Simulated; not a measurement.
Input file:

```yaml
crystal:
  lattice:
    - [2.6213888611, 1.5134595646, 4.6230612245]
    - [-2.6213888611, 1.5134595646, 4.6230612245]
    - [0.0, -3.0269191292, 4.6230612245]
  atoms:
    - { symbol: Zn, position: [0.2839039772, 0.2839039772, 0.2839039772] }
    - { symbol: Zn, position: [0.7839039772, 0.7839039772, 0.7839039772] }
    - { symbol: Sn, position: [0.0024264479, 0.0024264479, 0.0024264479] }
    - { symbol: Sn, position: [0.5024264479, 0.5024264479, 0.5024264479] }
    - { symbol: O, position: [0.8941208878, 0.2118971553, 0.6062505318] }
    - { symbol: O, position: [0.6062505318, 0.8941208878, 0.2118971553] }
    - { symbol: O, position: [0.2118971553, 0.6062505318, 0.8941208878] }
    - { symbol: O, position: [0.1062505318, 0.7118971553, 0.3941208878] }
    - { symbol: O, position: [0.7118971553, 0.3941208878, 0.1062505318] }
    - { symbol: O, position: [0.3941208878, 0.1062505318, 0.7118971553] }
basis:
  ecutwfc: 420
kpoints:
  mp_grid: { grid: [6, 6, 6] }
hamiltonian:
  xc: pbe
scf:
  occupations: { method: gaussian, width: 0.02 }
output:
  forces: true
  stress: true
  eigenvalues: true
relax:
  adjacent_minimum: "off"
  f_tol: 0.01
  max_steps: 30
  cell: { stress_tol: 0.1, fix: [volume] }
```

Command:
```bash
dft run input.yaml --threads 2 --pin off --max-ram 5120MiB --backend cpu --events-out ev --progress --plain --runs-dir out
```

Theory: DFT PBE, scalar-relativistic, plane waves, PAW.

Abridged output:

```
Pseudopotentials: kind: paw
Pseudopotential: Zn, paw, valence charge 12, recommended cutoff 420 eV (normal)
Pseudopotential: Sn, paw, valence charge 14, recommended cutoff 420 eV (normal)
Pseudopotential: O, paw, valence charge 6, recommended cutoff 420 eV (normal)
Functional definition: PBE
Crystal: 10 atoms, lattice volume = 110.048 Å³
Basis set: ecut = 420 eV, 2145 PW (Γ), exchange–correlation on 80×80×80 points (8 copies of the dense FFT grid, shifted against one another)
Bands: 54, of which v1, the nominal top of the filled ones, is band 44 counted from 1 (43 counted from 0)
Symmetry: 6 space group operations
Space group: R3c (ITA 161), of the structure as read, at distance tolerance 4.8e-5 Å
k-points: 32 of 216 (time reversal used)
Initial density: superposition of atomic densities (neutral atoms: chi_scale 0, normalization atom), corrected by the library's trained network
Initial wavefunctions: pseudopotential atomic-orbital guess
Functional: x = pbe(κ = 0.804, μ = 0.21951497), c = pbe(β = 0.06672455)
SCF iter   1: F=—  HF=-22090.987537 eV  |F-HF|=—  |Δ(HF+E_count)|=         —  Δρ=1.43e-3  dr2=1.42e-3  ethr=1.77e-3  ⟨swp⟩=6.2  Hψ=7089  notcnv=0  defer=5
SCF iter   2: F=—  HF=-22090.990300 eV  |F-HF|=—  |Δ(HF+E_count)|=   2.76e-3  Δρ=7.45e-4  dr2=4.46e-4  ethr=1.61e-6  ⟨swp⟩=2.1  Hψ=3560  notcnv=0  defer=106
SCF iter   3: F=—  HF=-22090.990609 eV  |F-HF|=—  |Δ(HF+E_count)|=   3.09e-4  Δρ=2.93e-4  dr2=1.00e-4  ethr=5.06e-7  ⟨swp⟩=2.0  Hψ=2501  notcnv=0  defer=106
SCF iter   4: F=—  HF=-22090.990596 eV  |F-HF|=—  |Δ(HF+E_count)|=   1.27e-5  Δρ=1.15e-4  dr2=5.94e-6  ethr=1.14e-7  ⟨swp⟩=2.0  Hψ=2478  notcnv=0  defer=106
SCF iter   5: F=—  HF=-22090.990601 eV  |F-HF|=—  |Δ(HF+E_count)|=   4.63e-6  Δρ=3.70e-5  dr2=1.04e-6  ethr=6.75e-9  ⟨swp⟩=2.0  Hψ=3017  notcnv=0  defer=106
SCF iter   6: F=—  HF=-22090.990602 eV  |F-HF|=—  |Δ(HF+E_count)|=   6.20e-7  Δρ=1.26e-5  dr2=1.24e-7  ethr=1.18e-9  ⟨swp⟩=2.0  Hψ=2435  notcnv=0  defer=106
SCF iter   7: F=-22090.990602 eV  HF=-22090.990602 eV  |F-HF|=5.91e-9  |Δ(HF+E_count)|=   5.94e-8  Δρ=4.10e-6  dr2=1.34e-8  ethr=1.14e-10  ⟨swp⟩=10.1  Hψ=7717  notcnv=0
SCF 1 converged in 7 iterations: F = -22090.990602 eV  dr2 = 1.34e-8
relax step   1: F+E_penalty+E_count = -22090.99060159 eV  Δ(F+E_penalty+E_count) = +0.000e0 eV  max|allowed force component| = 5.659e-2 eV/Å  Δτ_max = 0.0000 Å  P = +11.879 GPa  Ω = 110.048 Å³  fix = [volume]  reactions: volume +11.879 GPa (7 SCF iters, dr2 threshold 1.00e-7 eV, accepted)
Initial density: handed on by an earlier stage of this run
Initial wavefunctions: those handed on with the density
SCF iter   1: F=—  HF=-22090.993377 eV  |F-HF|=—  |Δ(HF+E_count)|=         —  Δρ=1.28e-3  dr2=8.52e-4  ethr=9.95e-7  ⟨swp⟩=3.2  Hψ=8260  notcnv=0
SCF iter   2: F=—  HF=-22090.993188 eV  |F-HF|=—  |Δ(HF+E_count)|=   1.89e-4  Δρ=6.11e-4  dr2=2.01e-4  ethr=9.68e-7  ⟨swp⟩=3.0  Hψ=3218  notcnv=0
SCF iter   3: F=—  HF=-22090.993163 eV  |F-HF|=—  |Δ(HF+E_count)|=   2.47e-5  Δρ=1.80e-4  dr2=3.01e-5  ethr=2.28e-7  ⟨swp⟩=2.9  Hψ=3203  notcnv=0
SCF iter   4: F=—  HF=-22090.993163 eV  |F-HF|=—  |Δ(HF+E_count)|=   3.30e-7  Δρ=6.27e-5  dr2=4.15e-6  ethr=3.42e-8  ⟨swp⟩=2.0  Hψ=2596  notcnv=0
SCF iter   5: F=—  HF=-22090.993164 eV  |F-HF|=—  |Δ(HF+E_count)|=   7.03e-7  Δρ=3.73e-5  dr2=1.03e-6  ethr=1.14e-9  ⟨swp⟩=7.5  Hψ=8312  notcnv=0
SCF iter   6: F=-22090.993163 eV  HF=-22090.993163 eV  |F-HF|=6.81e-8  |Δ(HF+E_count)|=   3.94e-7  Δρ=9.54e-6  dr2=7.02e-8  ethr=1.14e-9  ⟨swp⟩=6.0  Hψ=6832  notcnv=0
SCF 2 converged in 6 iterations: F = -22090.993163 eV  dr2 = 7.02e-8
relax step   2: F+E_penalty+E_count = -22090.99316339 eV  Δ(F+E_penalty+E_count) = -2.562e-3 eV  max|allowed force component| = 5.620e-2 eV/Å  Δτ_max = 0.0047 Å  P = +11.595 GPa  Ω = 110.048 Å³  energy of the carried Pulay correction = +1.944e-16 eV  fix = [volume]  reactions: volume +11.595 GPa (6 SCF iters, dr2 threshold 1.00e-6 eV, accepted)
SCF iter   1: F=—  HF=-22090.993720 eV  |F-HF|=—  |Δ(HF+E_count)|=         —  Δρ=4.36e-4  dr2=8.67e-5  ethr=9.39e-8  ⟨swp⟩=3.3  Hψ=6995  notcnv=0
SCF iter   2: F=—  HF=-22090.993697 eV  |F-HF|=—  |Δ(HF+E_count)|=   2.29e-5  Δρ=2.03e-4  dr2=1.83e-5  ethr=9.39e-8  ⟨swp⟩=2.0  Hψ=2048  notcnv=0
SCF iter   3: F=—  HF=-22090.993692 eV  |F-HF|=—  |Δ(HF+E_count)|=   4.41e-6  Δρ=4.31e-5  dr2=1.65e-6  ethr=2.08e-8  ⟨swp⟩=3.0  Hψ=3136  notcnv=0
SCF iter   4: F=—  HF=-22090.993692 eV  |F-HF|=—  |Δ(HF+E_count)|=   7.77e-8  Δρ=2.31e-5  dr2=4.23e-7  ethr=1.88e-9  ⟨swp⟩=2.0  Hψ=2594  notcnv=0
SCF iter   5: F=-22090.993692 eV  HF=-22090.993692 eV  |F-HF|=1.50e-8  |Δ(HF+E_count)|=   1.42e-7  Δρ=6.45e-6  dr2=5.53e-8  ethr=2.53e-10  ⟨swp⟩=6.4  Hψ=6703  notcnv=0
SCF 3 converged in 5 iterations: F = -22090.993692 eV  dr2 = 5.53e-8
relax step   3: F+E_penalty+E_count = -22090.99369206 eV  Δ(F+E_penalty+E_count) = -5.287e-4 eV  max|allowed force component| = 3.639e-2 eV/Å  Δτ_max = 0.0022 Å  P = +11.597 GPa  Ω = 110.048 Å³  energy of the carried Pulay correction = -9.720e-17 eV  fix = [volume]  reactions: volume +11.597 GPa (5 SCF iters, dr2 threshold 2.22e-7 eV, accepted)
SCF iter   1: F=—  HF=-22090.993896 eV  |F-HF|=—  |Δ(HF+E_count)|=         —  Δρ=3.99e-4  dr2=8.77e-5  ethr=9.86e-8  ⟨swp⟩=2.6  Hψ=6420  notcnv=0
SCF iter   2: F=—  HF=-22090.993870 eV  |F-HF|=—  |Δ(HF+E_count)|=   2.57e-5  Δρ=1.71e-4  dr2=1.48e-5  ethr=9.86e-8  ⟨swp⟩=2.0  Hψ=2048  notcnv=0
SCF iter   3: F=—  HF=-22090.993868 eV  |F-HF|=—  |Δ(HF+E_count)|=   2.32e-6  Δρ=3.41e-5  dr2=1.18e-6  ethr=1.68e-8  ⟨swp⟩=2.1  Hψ=2367  notcnv=0
SCF iter   4: F=—  HF=-22090.993868 eV  |F-HF|=—  |Δ(HF+E_count)|=   2.45e-7  Δρ=1.78e-5  dr2=2.80e-7  ethr=1.35e-9  ⟨swp⟩=2.0  Hψ=3008  notcnv=0
SCF iter   5: F=-22090.993868 eV  HF=-22090.993868 eV  |F-HF|=4.94e-8  |Δ(HF+E_count)|=   4.58e-8  Δρ=6.52e-6  dr2=4.44e-8  ethr=9.40e-11  ⟨swp⟩=7.4  Hψ=7576  notcnv=0
SCF 4 converged in 5 iterations: F = -22090.993868 eV  dr2 = 4.44e-8
relax step   4: F+E_penalty+E_count = -22090.99386772 eV  Δ(F+E_penalty+E_count) = -1.757e-4 eV  max|allowed force component| = 2.067e-2 eV/Å  Δτ_max = 0.0024 Å  P = +11.575 GPa  Ω = 110.048 Å³  energy of the carried Pulay correction = -3.888e-16 eV  fix = [volume]  reactions: volume +11.575 GPa (5 SCF iters, dr2 threshold 8.28e-8 eV, accepted)
SCF iter   1: F=—  HF=-22090.994074 eV  |F-HF|=—  |Δ(HF+E_count)|=         —  Δρ=5.95e-4  dr2=1.90e-4  ethr=2.11e-7  ⟨swp⟩=3.0  Hψ=5502  notcnv=0  defer=1
SCF iter   2: F=—  HF=-22090.994003 eV  |F-HF|=—  |Δ(HF+E_count)|=   7.10e-5  Δρ=2.77e-4  dr2=4.22e-5  ethr=2.11e-7  ⟨swp⟩=2.0  Hψ=2061  notcnv=0
SCF iter   3: F=—  HF=-22090.993993 eV  |F-HF|=—  |Δ(HF+E_count)|=   9.93e-6  Δρ=6.63e-5  dr2=2.95e-6  ethr=4.79e-8  ⟨swp⟩=2.0  Hψ=2580  notcnv=0
SCF iter   4: F=—  HF=-22090.993995 eV  |F-HF|=—  |Δ(HF+E_count)|=   2.22e-6  Δρ=2.00e-5  dr2=2.70e-7  ethr=3.35e-9  ⟨swp⟩=2.0  Hψ=2601  notcnv=0
SCF iter   5: F=—  HF=-22090.993996 eV  |F-HF|=—  |Δ(HF+E_count)|=   2.26e-7  Δρ=1.03e-5  dr2=8.82e-8  ethr=3.07e-10  ⟨swp⟩=2.0  Hψ=2608  notcnv=0
SCF iter   6: F=-22090.993996 eV  HF=-22090.993996 eV  |F-HF|=1.96e-9  |Δ(HF+E_count)|=   1.26e-8  Δρ=2.38e-6  dr2=5.97e-9  ethr=3.03e-11  ⟨swp⟩=3.8  Hψ=7181  notcnv=0
SCF 5 converged in 6 iterations: F = -22090.993996 eV  dr2 = 5.97e-9
relax step   5: F+E_penalty+E_count = -22090.99399562 eV  Δ(F+E_penalty+E_count) = -1.279e-4 eV  max|allowed force component| = 5.969e-3 eV/Å  Δτ_max = 0.0035 Å  P = +11.558 GPa  Ω = 110.048 Å³  fix = [volume]  reactions: volume +11.558 GPa (6 SCF iters, dr2 threshold 2.67e-8 eV, accepted)
Initial wavefunctions: pseudopotential atomic-orbital guess (no wavefunctions were taken with the density)
SCF iter   1: F=—  HF=-22090.993816 eV  |F-HF|=—  |Δ(HF+E_count)|=         —  Δρ=7.31e-5  dr2=2.95e-7  ethr=5.21e-8  ⟨swp⟩=3.8  Hψ=12085  notcnv=0
SCF iter   2: F=—  HF=-22090.993851 eV  |F-HF|=—  |Δ(HF+E_count)|=   3.50e-5  Δρ=3.74e-5  dr2=8.03e-8  ethr=3.35e-10  ⟨swp⟩=2.0  Hψ=3055  notcnv=0
SCF iter   3: F=—  HF=-22090.993862 eV  |F-HF|=—  |Δ(HF+E_count)|=   1.07e-5  Δρ=2.79e-6  dr2=4.77e-9  ethr=9.12e-11  ⟨swp⟩=2.0  Hψ=2816  notcnv=0
SCF iter   4: F=-22090.993862 eV  HF=-22090.993862 eV  |F-HF|=1.58e-9  |Δ(HF+E_count)|=   3.02e-9  Δρ=7.02e-7  dr2=2.63e-10  ethr=1.00e-12  ⟨swp⟩=3.9  Hψ=7422  notcnv=0
SCF 6 converged in 4 iterations: F = -22090.993862 eV  dr2 = 2.63e-10
SCF converged after 4 iterations
Free energy (F): -22090.993862 eV
Harris-Foulkes:  -22090.993862 eV  (|F-HF|=1.58e-9)
Internal energy: -22090.993862 eV  (E = F + TS)
E sigma→0 (E₀):  -22090.993862 eV
Fermi energy:    10.411771 eV
--- Per-component energies (eV) ---
  E_band       = 60.746502
  E_kinetic    = 1700.140818
  E_local      = -6326.735521  (includes V_loc(G=0)·N_el)
  E_nonlocal   = 1472.988416
  E_hartree    = 2922.622180
  E_xc         = -1476.325851
  E_vxc        = -855.923295  (∫ρ·V_xc dr)
  E_paw        = -12912.860423  (= ΣΔE_a)
  E_vpaw       = -1774.982642  (= ΣTr[D̂ρ^β])
  E_aug_tail   = 0.014079  (compensation charges beyond the density's cutoff)
  E_ewald      = -7470.837561
  E_smearing   =  0.000000  (= −TS)
--- Forces (eV/Å), atoms counted from 1 ---
  atom   1  Zn     0.00000000     0.00000000     0.00595664
  atom   2  Zn     0.00000000     0.00000000     0.00595664
  atom   3  Sn     0.00000000     0.00000000    -0.00310137
  atom   4  Sn     0.00000000     0.00000000    -0.00310137
  atom   5  O      0.00350375     0.00461457    -0.00095222
  atom   6  O     -0.00574821     0.00072705    -0.00095222
  atom   7  O      0.00224446    -0.00534162    -0.00095222
  atom   8  O     -0.00224446    -0.00534162    -0.00095222
  atom   9  O     -0.00350375     0.00461457    -0.00095222
  atom  10  O      0.00574821     0.00072705    -0.00095222
--- Stress (GPa, compression-positive) ---
       11.584730       0.000000       0.000000
        0.000000      11.584730       0.000000
        0.000000       0.000000      11.510727
  P = ⅓ Tr σ = 11.5601 GPa (115.601 kbar)
--- Band table (eV; the first three rows and the last of 32) ---
  k-point 0: bands = ["-11.1109", "-11.1109", "-10.4108", "-10.4108", "-10.3245", "-10.2680", "-10.2680", "-10.2213", "-10.1804", "-10.1804", "-9.1756", "-7.3188", "-7.3188", "-7.2911", "-5.8503", "-5.8503", "1.2650", "3.8378", "3.8378", "4.5182", "4.7140", "4.7140", "4.7712", "5.3248", "5.3493", "5.3493", "5.4873", "5.4873", "5.7090", "5.7390", "5.7390", "6.2612", "6.3661", "6.7041", "6.7041", "8.4615", "8.4615", "8.7925", "8.7925", "9.0643", "9.0643", "9.0681", "9.6661", "9.6661", "11.1573", "15.3917", "16.1423", "17.4317", "18.3847", "18.3847", "18.8364", "19.3823", "20.6928", "20.6928"]
  k-point 1: bands = ["-11.0766", "-11.0757", "-10.4857", "-10.4754", "-10.3018", "-10.2626", "-10.2581", "-10.2247", "-10.1883", "-10.1863", "-9.0628", "-7.4503", "-7.2303", "-7.1851", "-5.9770", "-5.9419", "1.4130", "3.5381", "3.9509", "4.5051", "4.6229", "4.7690", "4.7921", "5.1033", "5.1499", "5.3955", "5.5691", "5.5760", "5.7641", "5.9522", "5.9824", "6.3478", "6.5844", "6.9549", "7.0572", "7.8482", "8.2873", "8.3572", "8.6844", "8.8464", "9.0809", "9.2241", "9.5130", "9.6067", "11.9642", "15.6463", "15.9892", "17.0904", "17.9624", "18.4876", "19.2156", "19.3359", "20.5147", "20.6705"]
  k-point 2: bands = ["-10.9758", "-10.9742", "-10.6419", "-10.6325", "-10.2764", "-10.2480", "-10.2423", "-10.2340", "-10.2055", "-10.2002", "-8.7428", "-7.8059", "-6.9930", "-6.9106", "-6.2869", "-6.1934", "1.8174", "2.9516", "4.2460", "4.4853", "4.4867", "4.7650", "4.8586", "5.1376", "5.2282", "5.3317", "5.5946", "5.6308", "5.8331", "5.9451", "6.2355", "6.6619", "6.7556", "7.1908", "7.5017", "7.5742", "7.9417", "7.9643", "8.4871", "8.5500", "9.0304", "9.1205", "9.3850", "9.4864", "13.2730", "15.3383", "15.8885", "16.9700", "17.6001", "18.3190", "19.2767", "19.6880", "20.3445", "20.3529"]
  k-point 31: bands = ["-10.8089", "-10.8089", "-10.8089", "-10.8089", "-10.2838", "-10.2838", "-10.2204", "-10.2204", "-10.2204", "-10.2204", "-8.3341", "-8.3341", "-6.5795", "-6.5795", "-6.5795", "-6.5795", "2.8620", "2.8620", "4.6309", "4.6309", "4.6309", "4.6309", "4.8680", "4.8680", "5.2324", "5.2324", "5.2324", "5.2324", "6.4151", "6.4151", "6.4151", "6.4151", "6.4163", "6.4163", "7.1302", "7.1302", "8.0829", "8.0829", "8.0829", "8.0829", "9.3577", "9.3577", "9.3577", "9.3577", "14.1938", "14.1938", "17.0306", "17.0306", "18.3342", "18.3342", "19.7621", "19.7621", "19.7621", "19.7621"]
--- Relaxed structure (5 steps of the walk, 5 accepted, 1 SCFs on fresh bases) ---
  F+E_penalty+E_count = -22090.99386208 eV   max|allowed force component| = 5.957e-3 eV/Å   (the final SCF, on the basis selected at the relaxed cell)
  cell:  # Å, volume = 110.0483 Å³
    - [2.62731607, 1.51688164, 4.60222555]
    - [-2.62731607, 1.51688164, 4.60222555]
    - [0.0, -3.03376328, 4.60222555]
  atoms:
    - { symbol: Zn, position: [0.28398240, 0.28398240, 0.28398240] }
    - { symbol: Zn, position: [0.78398240, 0.78398240, 0.78398240] }
    - { symbol: Sn, position: [0.00313185, 0.00313185, 0.00313185] }
    - { symbol: Sn, position: [0.50313185, 0.50313185, 0.50313185] }
    - { symbol: O, position: [0.89531422, 0.21045036, 0.60572014] }
    - { symbol: O, position: [0.60572014, 0.89531422, 0.21045036] }
    - { symbol: O, position: [0.21045036, 0.60572014, 0.89531422] }
    - { symbol: O, position: [0.10572014, 0.71045036, 0.39531422] }
    - { symbol: O, position: [0.71045036, 0.39531422, 0.10572014] }
    - { symbol: O, position: [0.39531422, 0.10572014, 0.71045036] }
```

The relaxation met its thresholds.

It took 47 s on 2 threads of Intel(R) Xeon(R) Platinum 8375C CPU @ 2.90GHz (Ice Lake) (shared host), peak memory 0.55 GiB.